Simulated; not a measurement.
## BaCd across functionals

```xyz
2
Lattice="4.2520 0.0000 0.0000 0.0000 4.2520 0.0000 0.0000 0.0000 4.2520" Properties=species:S:1:pos:R:3 pbc="T T T"
Ba    0.0000    0.0000    0.0000
Cd    2.1260    2.1260    2.1260
```

Atom numbers follow the list: Ba1, Cd2.

Structure from Materials Project entry mp-527 (possibly hypothetical), not relaxed further.

Spin–orbit coupling is left out, though it moves levels of the heavy atoms by tenths of an eV or more.

One fixed cell is solved with several functionals by frozen-core PAW, scalar-relativistically. A positive pressure means that the functional wants a larger cell.

The PAW files were made with PBE; their cores are remade for each functional.


Cutoffs: PBEsol 420 eV, LDA 420 eV, r²SCAN 500 eV, PBE 420 eV.

```tsv
setting	P (GPa)	lowest level at Γ above −25 eV, from the valence-band top or, without a gap, the Fermi level (eV)
PBEsol	-1.55	-13.41
LDA	?	-13.43
r²SCAN	-0.27	-14.12
PBE	?	-13.49
```

Problem. Give the missing entry: row "PBE", column "P (GPa)".

Solution. 0.08.

Problem. What belongs in the row "LDA", column "P (GPa)"?

Solution. -2.73.

Run times: 4 timed runs behind this (inputs of 2 atoms) took 5.5 to 14 s of wall time each, on one thread (processor not recorded). Launch command of the longest: `dft run input.yaml --threads 1 --pin off --max-ram 2048MiB --backend cpu --events-out ev --progress --plain --runs-dir out`. The program was a development build.
